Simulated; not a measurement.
Bands of TiB

```
CELL_PARAMETERS angstrom
0.00000 2.10100 2.10100
2.10100 0.00000 2.10100
2.10100 2.10100 0.00000
ATOMIC_POSITIONS crystal
Ti 0.75000 0.75000 0.75000
B 0.00000 0.00000 0.00000
```

Atoms are numbered in the order listed.

The cell is a database entry far from equilibrium at this level of theory, probably a faulty or high-pressure entry; it serves as a test geometry alone. It is an old determination, and later ones may differ.

Spin polarisation is left out, and whether a magnetic state lies lower isn't shown here.

All numbers below come from DFT, PBE, all-electron LAPW, Dirac equation with spin-orbit coupling.

Settings: a Γ-centred 13×13×13 k mesh, Fermi–Dirac smearing of 0.05 eV, basis error target 0.25 meV/atom, no spin polarisation.

Points in fractions of the reciprocal vectors of this cell: Γ (0, 0, 0), X (-0.5, -0.5, 0), U (-0.375, -0.375, 0.25), K (-0.375, 0, 0.375), L (0, 0, 0.5), W (-0.5, -0.25, 0.25). The path joins them by straight lines in the order Γ–X–U–K–Γ–L–W–X; legs that retrace an earlier one aren't tabulated. Energies are in eV from the Fermi level.

Is there a gap?

none: bands cross the Fermi level, a metal.

List the levels between -5 and 5 eV at the symmetry points.


Γ: -1.91 (×4), -1.90 (×2), 3.34 (×4)
X: -4.66 (×2), -4.28 (×2), 1.10 (×2), 1.91 (×2), 1.93 (×2), 4.81 (×2)
U: -4.30, -4.26, -3.70 (×2), 0.05, 0.08, 0.79, 0.80, 1.95 (×2), 3.80, 3.82
K: -4.30, -4.26, -3.70 (×2), 0.05, 0.08, 0.79, 0.80, 1.95 (×2), 3.80, 3.82
L: -2.45 (×2), -1.21 (×2), -1.20 (×2), 4.23 (×2), 4.25 (×2)
W: -4.13, -4.08, -3.38 (×2), -0.10 (×2), 0.17, 0.18, 2.25, 2.32, 3.84, 3.87

The run behind this (2 atoms in its input) needed 76 s on one thread (processor not recorded). The program was a development build.
